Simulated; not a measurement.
A 16-atom cell of N (R-3c) from a materials database at its r2SCAN+rVV10 geometry, run at 3 levels of theory. Calculated for a static, non-magnetic cell.

The r2SCAN input:
```yaml
crystal:
  lattice:
    - [4.6608689493, 2.6909539426, 4.2815158089]
    - [-4.6608689493, 2.6909539426, 4.2815158089]
    - [0.0, -5.3819078851, 4.2815158089]
  atoms:
    - { symbol: "N", position: [0.5630846865, 0.0410974677, 0.7186344374] }
    - { symbol: "N", position: [0.9589025323, 0.2813655626, 0.4369153135] }
    - { symbol: "N", position: [0.7186344374, 0.5630846865, 0.0410974677] }
    - { symbol: "N", position: [0.9574486019, 0.9574486019, 0.9574486019] }
    - { symbol: "N", position: [0.5410974677, 0.0630846865, 0.2186344374] }
    - { symbol: "N", position: [0.7813655626, 0.4589025323, 0.9369153135] }
    - { symbol: "N", position: [0.2813655626, 0.4369153135, 0.9589025323] }
    - { symbol: "N", position: [0.0425513981, 0.0425513981, 0.0425513981] }
    - { symbol: "N", position: [0.4589025323, 0.9369153135, 0.7813655626] }
    - { symbol: "N", position: [0.5425513981, 0.5425513981, 0.5425513981] }
    - { symbol: "N", position: [0.4369153135, 0.9589025323, 0.2813655626] }
    - { symbol: "N", position: [0.4574486019, 0.4574486019, 0.4574486019] }
    - { symbol: "N", position: [0.0410974677, 0.7186344374, 0.5630846865] }
    - { symbol: "N", position: [0.9369153135, 0.7813655626, 0.4589025323] }
    - { symbol: "N", position: [0.2186344374, 0.5410974677, 0.0630846865] }
    - { symbol: "N", position: [0.0630846865, 0.2186344374, 0.5410974677] }
kpoints:
  mp_grid: { grid: [4, 4, 4] }
  band_path:
    path:
      - [0.0, 0.0, 0.0]
      - [0.5, 0.5, 0.5]
      - [0.5699876729, 0.4300123271, 0.5]
      - [0.5, -0.4300123271, 0.4300123271]
      - [0.5, 0.0, 0.0]
      - [0.4650061636, -0.4650061636, 0.0]
      - [0.5349938364, 0.0, 0.4650061636]
      - [0.5, 0.0, 0.5]
      - [0.0, 0.5, 0.5]
      - [0.1860024654, -0.1860024654, 0.0]
    npoints: 1
hamiltonian:
  xc: r2scan
scf:
  occupations: { method: fixed }
  n_extra_bands: 8
output:
  forces: true
  stress: true
  eigenvalues: true
  write_density: true
  write_potential: true
  elf: true
  volumetric_format: npy
```

Main results, then, where recorded, the levels near the gap in eV from the Fermi energy (columns number the bands from 0), one row a point of the path (Γ, T, H₂, H₀, L, S₀, S₂, F, F, Γ–S₀ (0.40)):
```
Crystal: 16 atoms, lattice volume = 322.197 Å³
Symmetry: 12 space group operations
Space group: R-3c (ITA 167)
```
```
Basis set: ecut = 500 eV, 8169 PW (Γ)
Bands: 48, of which v1, the nominal top of the filled ones, is band 40 counted from 1 (39 counted from 0)
k-points: 13 of 64
Free energy (F): -6157.161446 eV
Fermi energy:    -5.484679 eV
--- Forces (eV/Å), atoms counted from 1 ---
  atom   1  N     -0.00002    -0.05152    -0.03595
  atom   2  N       0.04461    -0.02578      0.03595
  atom   3  N       0.04463      0.02574    -0.03595
  atom   4  N       0.00000      0.00000      0.06085
  atom   5  N       0.00002    -0.05152    -0.03595
  atom   6  N     -0.04461    -0.02578      0.03595
  atom   7  N     -0.04463    -0.02574      0.03595
  atom   8  N       0.00000      0.00000    -0.06085
  atom   9  N     -0.00002      0.05152      0.03595
  atom  10  N       0.00000      0.00000    -0.06085
  atom  11  N       0.00002      0.05152      0.03595
  atom  12  N       0.00000      0.00000      0.06085
  atom  13  N     -0.04461      0.02578    -0.03595
  atom  14  N       0.04463    -0.02574      0.03595
  atom  15  N       0.04461      0.02578    -0.03595
  atom  16  N     -0.04463      0.02574    -0.03595
--- Stress (GPa, compression-positive) ---
        0.359657       0.000000       0.000000
        0.000000       0.359657       0.000000
        0.000000       0.000000       0.296752
  P = ⅓ Tr σ = 0.3387 GPa (3.387 kbar)
```
```tsv
band_36	band_37	band_38	band_39	band_40	band_41	band_42
-0.207	-0.207	-0.199	0.000	8.027	8.180	8.180
-0.281	-0.281	-0.219	-0.219	8.273	8.273	8.273
-0.269	-0.269	-0.202	-0.202	8.201	8.201	8.351
-0.269	-0.269	-0.202	-0.202	8.201	8.201	8.351
-0.232	-0.232	-0.104	-0.104	8.107	8.107	8.281
-0.262	-0.186	-0.164	-0.106	7.946	8.226	8.350
-0.262	-0.186	-0.164	-0.106	7.946	8.226	8.350
-0.263	-0.178	-0.171	-0.107	7.946	8.226	8.348
-0.263	-0.178	-0.171	-0.107	7.946	8.226	8.348
-0.228	-0.212	-0.162	-0.027	7.978	8.212	8.289
```

The r2SCAN gap is indirect, 7.95 eV (Γ to S₀), below the direct gap of 8.01 eV at Γ–S₀ (0.40 of the way from Γ). The lowest empty level at Γ–S₀ (0.40 of the way from Γ) lies only 33 meV higher, so the place of the conduction bottom isn't settled.

HSE06. Against the first input these blocks differ (the band path and keys that only write files left aside):
```yaml
kpoints:
  mp_grid: { grid: [2, 2, 2] }
hamiltonian:
  xc: hse06
```

```
Basis set: ecut = 420 eV, 6339 PW (Γ)
Bands: 48, of which v1, the nominal top of the filled ones, is band 40 counted from 1 (39 counted from 0)
k-points: 4 of 8
Exchange kernel: α = 0.2500, screened, ω = 0.2079 Å⁻¹, Wigner–Seitz truncation, v(0) = 1013.7207 eV·Å³, q-mesh 2×2×2
hybrid outer 1: dexx = +2.327e-2 eV, tail = 8.47e-5 eV
hybrid outer 2: dexx = +1.444e-6 eV, tail = 3.82e-8 eV, Δε = 1.35e-3 eV, ΔF = 5.76e-3 eV/Å
Free energy (F): -6141.326700 eV
Fermi energy:    -6.479950 eV
--- Forces (eV/Å), atoms counted from 1 ---
  atom   1  N     -0.00015    -0.68171    -0.46747
  atom   2  N       0.59030    -0.34099      0.46747
  atom   3  N       0.59045      0.34072    -0.46747
  atom   4  N       0.00000      0.00000      0.82195
  atom   5  N       0.00015    -0.68171    -0.46747
  atom   6  N     -0.59030    -0.34099      0.46747
  atom   7  N     -0.59045    -0.34072      0.46747
  atom   8  N       0.00000      0.00000    -0.82195
  atom   9  N     -0.00015      0.68171      0.46747
  atom  10  N       0.00000      0.00000    -0.82195
  atom  11  N       0.00015      0.68171      0.46747
  atom  12  N       0.00000      0.00000      0.82195
  atom  13  N     -0.59030      0.34099    -0.46747
  atom  14  N       0.59045    -0.34072      0.46747
  atom  15  N       0.59030      0.34099    -0.46747
  atom  16  N     -0.59045      0.34072    -0.46747
--- Stress (GPa, compression-positive) ---
        0.046679       0.000000       0.000000
        0.000000       0.046679       0.000000
        0.000000       0.000000      -0.817136
  P = ⅓ Tr σ = -0.2413 GPa (-2.413 kbar)
```
```tsv
band_36	band_37	band_38	band_39	band_40	band_41	band_42
-0.200	-0.200	-0.198	0.000	9.699	9.889	9.889
-0.268	-0.268	-0.209	-0.209	9.993	9.993	9.993
-0.260	-0.260	-0.194	-0.194	9.911	9.911	10.081
-0.260	-0.260	-0.194	-0.194	9.911	9.911	10.081
-0.232	-0.232	-0.102	-0.102	9.797	9.797	10.002
-0.270	-0.189	-0.169	-0.107	9.623	9.944	10.059
-0.270	-0.189	-0.169	-0.107	9.623	9.944	10.059
-0.271	-0.180	-0.177	-0.109	9.624	9.944	10.057
-0.271	-0.180	-0.177	-0.109	9.624	9.944	10.057
-0.225	-0.214	-0.161	-0.024	9.652	9.921	10.008
```

With HSE06 the valence top lies at Γ and the conduction bottom at S₀, 9.62 eV higher; the smallest vertical gap, at Γ–S₀ (0.40 of the way from Γ), is 9.68 eV. The lowest empty level at Γ–S₀ (0.40 of the way from Γ) lies only 29 meV higher, so the place of the conduction bottom isn't settled. The mean pressure at these positions is -0.2 GPa, compression counted positive. (The program warns that its thresholds are loose for a hybrid's stress.)

PBE0. Against the first input these blocks differ (the band path and keys that only write files left aside):
```yaml
kpoints:
  mp_grid: { grid: [2, 2, 2] }
hamiltonian:
  xc: pbe0
```

```
Basis set: ecut = 420 eV, 6339 PW (Γ)
Bands: 48, of which v1, the nominal top of the filled ones, is band 40 counted from 1 (39 counted from 0)
k-points: 4 of 8
Exchange kernel: α = 0.2500, full range, Wigner–Seitz truncation, v(0) = 6448.9029 eV·Å³, q-mesh 2×2×2
hybrid outer 1: dexx = +2.802e-2 eV, tail = 1.05e-4 eV
hybrid outer 2: dexx = +2.173e-6 eV, tail = 5.40e-8 eV, Δε = 1.68e-3 eV, ΔF = 6.67e-3 eV/Å
Free energy (F): -6142.397772 eV
Fermi energy:    -6.894302 eV
--- Forces (eV/Å), atoms counted from 1 ---
  atom   1  N     -0.00036    -0.70477    -0.48297
  atom   2  N       0.61017    -0.35269      0.48297
  atom   3  N       0.61052      0.35207    -0.48297
  atom   4  N       0.00000      0.00000      0.85133
  atom   5  N       0.00036    -0.70477    -0.48297
  atom   6  N     -0.61017    -0.35269      0.48297
  atom   7  N     -0.61052    -0.35207      0.48297
  atom   8  N       0.00000      0.00000    -0.85133
  atom   9  N     -0.00036      0.70477      0.48297
  atom  10  N       0.00000      0.00000    -0.85133
  atom  11  N       0.00036      0.70477      0.48297
  atom  12  N       0.00000      0.00000      0.85133
  atom  13  N     -0.61017      0.35269    -0.48297
  atom  14  N       0.61052    -0.35207      0.48297
  atom  15  N       0.61017      0.35269    -0.48297
  atom  16  N     -0.61052      0.35207    -0.48297
--- Stress (GPa, compression-positive) ---
        0.025703       0.000000       0.000000
        0.000000       0.025703       0.000000
        0.000000       0.000000      -0.869369
  P = ⅓ Tr σ = -0.2727 GPa (-2.727 kbar)
```
```tsv
band_36	band_37	band_38	band_39	band_40	band_41	band_42
-0.201	-0.201	-0.199	0.000	10.503	10.696	10.696
-0.269	-0.269	-0.210	-0.210	10.800	10.800	10.800
-0.261	-0.261	-0.195	-0.195	10.718	10.718	10.889
-0.261	-0.261	-0.195	-0.195	10.718	10.718	10.889
-0.234	-0.234	-0.103	-0.103	10.602	10.602	10.809
-0.272	-0.190	-0.170	-0.107	10.428	10.751	10.866
-0.272	-0.190	-0.170	-0.107	10.428	10.751	10.866
-0.274	-0.181	-0.178	-0.109	10.428	10.751	10.863
-0.274	-0.181	-0.178	-0.109	10.428	10.751	10.863
-0.226	-0.216	-0.161	-0.024	10.456	10.728	10.815
```

The PBE0 gap is indirect, 10.43 eV (Γ to S₀), below the direct gap of 10.48 eV at Γ–S₀ (0.40 of the way from Γ). The lowest empty level at Γ–S₀ (0.40 of the way from Γ) lies only 28 meV higher, so the place of the conduction bottom isn't settled. With the atoms held, the mean pressure is -0.3 GPa (compression positive). The stress of a hybrid is loosely converged here.

Small level splittings and stresses of the hybrids carry the error of their coarser meshes.

Totals of different functionals can't be compared.

Run times: 6 timed runs behind this (inputs of 16 atoms) needed 9.6 s to 2.1 min of wall time each (median 37 s), on one NVIDIA H100 GPU, with 2 threads of AMD EPYC 7R13 (Zen 3). Of these: PBE band structure, 9.6 s; r2SCAN single point, 10 s; PBE0 single point, 35 s; HSE06 single point, 39 s; r2SCAN+rVV10 relaxation, 2.1 min. The times give a sense of scale, and aren't a controlled comparison. The hosts were shared, so the times are rough. The program was a development build.
